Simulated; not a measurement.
The system is B5W2.

```xyz
7
Lattice="1.5055 0.8692 6.9767 -1.5055 0.8692 6.9767 0.0000 -1.7384 6.9767" Properties=species:S:1:pos:R:3 pbc="T T T"
W     0.0000    0.0000   19.3603
W     0.0000    0.0000    1.5698
B     0.0000    0.0000   10.4650
B     0.0000    0.0000   13.9603
B     0.0000    0.0000    6.9697
B     0.0000    0.0000   17.0370
B     0.0000    0.0000    3.8930
```

Base run:

* Program: an electronic-structure code
* Functional: revPBE
* Potentials or basis: built-in PAW
* Cutoff: 420 eV
* Density cutoff: 1680 eV
* k mesh: 10 × 10 × 10
* Occupations: fermi-dirac, width 0.05 eV
* Spin: no spin polarisation

Its results: band gap on the k mesh none (metal or under the smearing width); pressure 31.8 GPa; largest force 0.510 eV/Å.

Problem. The run is repeated on the same cell with these changes: functional from revPBE to BLYP. What comes out?

Solution. Band gap on the k mesh none (metal or under the smearing width); pressure 38.4 GPa; largest force 0.532 eV/Å.

Caveats: the potentials were made for another functional, which shifts forces and pressure; the pressure on the cell as given is tens of GPa; the PAW data sets come from PBE, with cores solved anew for the run's functional, which leaves a small shift of forces and pressure.

Not every run made on this cell is shown here.

Wall times with 7 atoms in the input: BLYP band structure, 4.7 s; revPBE band structure, 5.5 s. They ran on 4 threads of Arm Neoverse V2. Launch command: `dft run input.yaml --threads 4 --pin off --max-ram 11264MiB --backend cpu --events-out ev --progress --plain --runs-dir out`. This isn't a like-for-like benchmark. The hosts were shared with other jobs. The program was a development build.
